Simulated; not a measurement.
**Run record: Ca₂Sb**

The cell (6 atoms) is Ca₂Sb in the coordinates of a database entry, unrelaxed (space group I4mm). Forces or pressure are large there, so the entry is far from the computed equilibrium and may be faulty or of a sample under other conditions. Source: COD entry 2106328; the sample's temperature and pressure aren't taken into account, and it need not be the stable phase.

Theory: DFT, r2SCAN, PAW, plane waves, scalar-relativistic (development build ahead of 0.2.0).

The input:

```yaml
crystal:
  lattice:
    - [-2.345, 2.345, 8.195]
    - [2.345, -2.345, 8.195]
    - [2.345, 2.345, -8.195]
  atoms:
    - { symbol: Sb, position: [0.1322, 0.1322, 0.0] }
    - { symbol: Ca, position: [0.658, 0.658, 0.0] }
    - { symbol: Ca, position: [0.3238, 0.3238, 0.0] }
    - { symbol: Ca, position: [0.5, 0.0, 0.5] }
    - { symbol: Ca, position: [0.0, 0.5, 0.5] }
    - { symbol: Sb, position: [0.8549, 0.8549, 0.0] }
hamiltonian:
  xc: r2scan
  pseudopotentials: { kind: paw }
basis:
  ecutwfc: 500
kpoints:
  mp_grid: { grid: [5, 5, 7] }
scf:
  occupations: { method: gaussian, width: 0.1 }
  lower_state_search: "off"
  algorithm: density_mixing
  max_iter: 100
  mixing: { algorithm: broyden, beta: 0.7, preconditioner: local_kerker }
output:
  forces: true
  stress: true
```

The run was started with:
```sh
dft run input.yaml --threads 2 --pin off --max-ram 5120MiB --backend cpu --events-out ev --progress --plain --runs-dir out
```

Output (shortened):

```
Warning: crystal.symmetry: narrowed to the stabiliser of the k-point mesh — unitary ops 8 → 2; excluded 6 operations that carry a point of the 5×5×7 mesh (shift [0, 0, 0]) off the mesh (the run samples exactly the mesh kpoints.mp_grid names, as under crystal.symmetry.detect: false, and its converged state has the mesh's symmetry, not the crystal's; [...]
basis.fft_grid_basis auto: the FFT boxes are laid along the combinations [[1, 0, 1], [0, 1, 1], [0, 0, 1]] of the cell's own vectors, 4.690, 4.690 and 8.841 Å long. The dense box has 36×36×72 points. Along the cell's own vectors, as sized, it would have 72×72×72, 4.00 times as many. [...]
Pseudopotentials: kind: paw
Pseudopotential: Sb, paw, valence charge 15, recommended cutoff 500 eV (meta_gga), Sb.paw
Pseudopotential: Ca, paw, valence charge 10, recommended cutoff 500 eV (meta_gga), Ca.paw
Functional definition: r2SCAN
Crystal: 6 atoms, lattice volume = 180.258 Å³
Basis set: ecut = 500 eV, 4573 PW (Γ), FFT grids on a1+a3, a2+a3, a3, exchange–correlation on 144×144×288 points (64 copies of the dense FFT grid, shifted against one another)
Bands: 41, of which v1, the nominal top of the filled ones, is band 35 counted from 1 (34 counted from 0)
Symmetry: 2 space group operations
k-points: 54 of 175 (time reversal used)
Non-local potential: Sb, projectors of the file, l = 0: 2, l = 1: 2, l = 2: 2, l = 3: 2
Non-local potential: Ca, projectors of the file, l = 0: 3, l = 1: 2, l = 2: 2
PAW frozen core: Sb, regenerated for the run's functional (the file was generated under x = pbe(κ = 0.804, μ = 0.2195149727645171), c = pbe(β = 0.06672455060314922))
PAW frozen core: Ca, regenerated for the run's functional (the file was generated under x = pbe(κ = 0.804, μ = 0.2195149727645171), c = pbe(β = 0.06672455060314922))
Initial density: superposition of atomic densities (neutral atoms: chi_scale 0, normalization atom), corrected by the library's trained network
Initial wavefunctions: pseudopotential atomic-orbital guess
Functional: x = r2scan, c = r2scan; τ floored in thin density (d = 2e-4 eV/Å³)
SCF iter   1: F=-20291.036687 eV  HF=-20290.905616 eV  |F-HF|=1.31e-1  |Δ(HF+E_count)|=         —  Δρ=5.79e-3  dr2=9.79e-2  dr2_τ=1.63e-2  ethr=1.77e-3  ⟨swp⟩=11.3  Hψ=11178  notcnv=0
SCF iter   2: F=-20291.088077 eV  HF=-20291.098430 eV  |F-HF|=1.04e-2  |Δ(HF+E_count)|=   1.93e-1  Δρ=2.36e-3  dr2=1.95e-2  dr2_τ=4.29e-4  ethr=1.40e-4  ⟨swp⟩=2.2  Hψ=4257  notcnv=0  defer=80  κ⁻¹=1.0e0(r=1)
SCF iter   3: F=-20291.094118 eV  HF=-20291.095634 eV  |F-HF|=1.52e-3  |Δ(HF+E_count)|=   2.80e-3  Δρ=8.58e-4  dr2=3.03e-3  dr2_τ=1.19e-4  ethr=2.78e-5  ⟨swp⟩=2.0  Hψ=2824  notcnv=0  defer=80  κ⁻¹=1.8e-1(r=2)
SCF iter   4: F=-20291.095415 eV  HF=-20291.095414 eV  |F-HF|=7.11e-7  |Δ(HF+E_count)|=   2.20e-4  Δρ=3.27e-4  dr2=1.87e-4  dr2_τ=2.19e-5  ethr=4.33e-6  ⟨swp⟩=2.9  Hψ=4378  notcnv=0  defer=80  κ⁻¹=1.8e-2(r=3)
SCF iter   5: F=-20291.095467 eV  HF=-20291.095465 eV  |F-HF|=2.25e-6  |Δ(HF+E_count)|=   5.08e-5  Δρ=1.20e-4  dr2=2.51e-5  dr2_τ=1.74e-6  ethr=2.66e-7  ⟨swp⟩=2.0  Hψ=2728  notcnv=0  defer=80  κ⁻¹=7.8e-4(r=4)
SCF iter   6: F=-20291.095593 eV  HF=-20291.095594 eV  |F-HF|=2.98e-7  |Δ(HF+E_count)|=   1.29e-4  Δρ=2.20e-5  dr2=1.54e-6  dr2_τ=4.65e-8  ethr=3.59e-8  ⟨swp⟩=2.0  Hψ=2619  notcnv=0  defer=80  κ⁻¹=7.3e-5(r=5)
SCF iter   7: F=-20291.095594 eV  HF=-20291.095594 eV  |F-HF|=5.23e-8  |Δ(HF+E_count)|=   1.66e-7  Δρ=7.70e-6  dr2=1.66e-7  dr2_τ=3.33e-9  ethr=2.20e-9  ⟨swp⟩=2.0  Hψ=3267  notcnv=0  defer=80  κ⁻¹=1.1e-5(r=6)
SCF iter   8: F=-20291.095594 eV  HF=-20291.095594 eV  |F-HF|=6.55e-11  |Δ(HF+E_count)|=   1.68e-8  Δρ=2.38e-6  dr2=8.94e-9  dr2_τ=4.06e-10  ethr=1.43e-10  ⟨swp⟩=5.0  Hψ=6827  notcnv=0
SCF 1 converged in 8 iterations: F = -20291.095594 eV  dr2 = 8.94e-9
  greatest PAW one-centre occupation: 0.995 electrons in one spin orbital (limit 2), on the Ca atom at site 4 (counted from 0), in its partial waves of l = 0
SCF converged after 8 iterations
Stability not checked: this state was not tested for a lower state beside it, because the mixer in use, unlike msr1, does not test its closes by its own steps (another_mixer; see scf.mixing.algorithm and scf.lower_state_search)
Free energy (F): -20291.095594 eV
Harris-Foulkes:  -20291.095594 eV  (|F-HF|=6.55e-11)
Internal energy: -20291.094223 eV  (E = F + TS)
E sigma→0 (E₀):  -20291.094908 eV
Entropy (-TS):   -0.001371 eV (-0.228 meV/atom)
Fermi energy:    8.321174 eV
--- Per-component energies (eV) ---
  E_band       = -971.032236
  E_kinetic    = 1529.110342
  E_local      = -6408.458817  (includes V_loc(G=0)·N_el)
  E_nonlocal   = 981.509325
  E_hartree    = 2557.554586
  E_xc         = -803.138411
  E_vxc        = -982.149018  (∫ρ·V_xc dr)
  E_paw        = -12662.987627  (= ΣΔE_a)
  E_vpaw       = -1266.082708  (= ΣTr[D̂ρ^β])
  E_aug_tail   = -0.000018  (compensation charges beyond the density's cutoff)
  E_vtau       = 59.927661  (kinetic-family band-sum trace: ∫τ·v_τ [+ j·A + Jᵃ·Aᵃ] dr)
  E_ewald      = -5484.813015
  E_core_change = 0.129413  (= ΣΔE_core)
  E_smearing   = -0.001371  (= −TS)
  E_closure    = -0.000000  (closes the sum)
  Σ components = -20291.095594   (vs F -20291.095594, Δ=0.00e0)
--- Forces (eV/Å), atoms counted from 1 ---
  atom   1  Sb    -0.00042901    -0.00042901     0.01894099
  atom   2  Ca    -0.00000572    -0.00000572     1.07944768
  atom   3  Ca     0.00002697     0.00002697    -0.13994324
  atom   4  Ca    -0.00004126     0.00004394    -0.64269404
  atom   5  Ca     0.00004394    -0.00004126    -0.64269404
  atom   6  Sb     0.00040717     0.00040717     0.32692965
  max |Σ_I F_I| component: 1.30e-5 eV/Å
--- Stress (GPa, compression-positive) ---
        2.140609       0.000049       0.000166
        0.000049       2.140609       0.000166
        0.000166       0.000166       2.457079
  P = ⅓ Tr σ = 2.2461 GPa (22.461 kbar)
```

The mesh has less symmetry than the lattice, which lowers the symmetry of the run.

The run took 34 s on 2 threads of Arm Neoverse V2, on a shared host, peak memory 0.88 GiB.
